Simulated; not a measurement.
Crystal: CaP2Rh2.

```
CELL_PARAMETERS angstrom
-2.00778 2.00778 4.83372
2.00778 -2.00778 4.83372
2.00778 2.00778 -4.83372
ATOMIC_POSITIONS crystal
Rh 0.25000 0.75000 0.50000
Rh 0.75000 0.25000 0.50000
Ca 0.00000 0.00000 0.00000
P 0.38447 0.38447 0.00000
P 0.61553 0.61553 0.00000
```

The cell is a database's computed one.

```yaml
Program: an electronic-structure code
Task: single point
Functional: PBE
Potentials_or_basis: built-in PAW
Cutoff: "420 eV (not typed: the program's choice for these potentials)"
k_mesh: 9 × 9 × 9
Occupations: fermi-dirac, width 0.05 eV
Spin: no spin polarisation
```

On this cell: pressure 2.6 GPa; largest force 0.008 eV/Å; band gap on the k mesh none (metal or under the smearing width).

The same run follows on a disturbed copy (atoms moved at random, drawn with an rms of 0.05 Å):

```
Rh Ca P
1.0
    -2.00778    2.00778    4.83372
     2.00778   -2.00778    4.83372
     2.00778    2.00778   -4.83372
Rh Ca P
2 1 2
Direct
  0.24860 0.75624 0.50274
  0.74236 0.26083 0.49814
  0.01040 0.98546 0.99747
  0.38971 0.38048 0.99671
  0.61074 0.61772 0.00050
```

Question: What changes?

Answer: The energy (extrapolated to zero smearing) moves by +8.8 meV/atom; pressure 2.4 GPa; largest force 0.566 eV/Å; band gap on the k mesh none (metal or under the smearing width).

Forces on the atoms (eV/Å):
```
Rh  -0.150 -0.167 -0.113
Rh  -0.234  0.489 -0.164
Ca   0.296 -0.256  0.117
P    0.198 -0.201 -0.310
P   -0.110  0.135  0.470
```

Stress tensor (GPa, compression positive):
```
 2.05 -0.06  0.39
-0.06  1.98 -0.47
 0.39 -0.47  3.04
```

Time and hardware: of two timed runs behind this (PBE single point; inputs of 5 atoms), the shorter took 9.5 s of wall time and the longer 75 s, on 2 threads of Arm Neoverse V1. Launch command: `dft run input.yaml --threads 2 --pin off --max-ram 5120MiB --backend cpu --events-out ev --progress --plain --runs-dir out`. The hosts were shared with other jobs. The program was a development build.
